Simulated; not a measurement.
Crystal: CsI.

```
Cs I
1.0
     4.56670    0.00000    0.00000
     0.00000    4.56670    0.00000
     0.00000    0.00000    4.56670
Cs I
1 1
Cartesian
  0.0000 0.0000 0.0000
  2.2833 2.2833 2.2833
```

* Program: an electronic-structure code
* Task: relaxation of cell and atoms
* Functional: RPBE
* Dispersion: D4
* Potentials or basis: built-in PAW
* Cutoff: 420 eV (not typed: the program's choice for these potentials)
* k mesh: 6 × 6 × 6
* Occupations: fermi-dirac, width 0.05 eV
* Spin: no spin polarisation

At the start: volume 47.62 Å³/atom.

**Question.** Where does the relaxation end?

**Answer.** It ends after 5 steps and the volume is 51.50 Å³/atom (+8.2 %); space group Pm-3m (No. 221, to 0.05 Å).

Step by step:
```csv
step,energy change (eV),largest force (eV/Å),volume (Å³)
1,0.0000,0.0000,95.24
2,-0.0106,0.0000,97.61
3,-0.0195,0.0000,102.34
4,-0.0196,0.0000,103.01
5,-0.0198,0.0000,103.01
```

Final structure:
```yaml
crystal:
  lattice:
    - [4.68770, 0.00000, 0.00000]
    - [0.00000, 4.68770, 0.00000]
    - [0.00000, 0.00000, 4.68770]
  atoms:
    - { symbol: Cs, position: [0.00000, 0.00000, 0.00000] }
    - { symbol: I, position: [0.50000, 0.50000, 0.50000] }
```

Caveat: the plane-wave basis is chosen anew once the cell has moved, so the energies of steps on either side of that aren't comparable; the PAW data sets come from PBE, with cores solved anew for the run's functional, which leaves a small shift of forces and pressure.

Cost: the RPBE+D4 cell relaxation behind this (2 atoms in its input) needed 9.4 s of wall time on 2 threads of Intel Xeon at 2.5 GHz (Skylake/Cascade Lake), with a peak memory of 0.42 GiB. The command was `dft run input.yaml --threads 2 --pin off --max-ram 5632MiB --backend cpu --events-out ev --progress --plain --runs-dir out`. The host was shared with other jobs. The program was a development build.
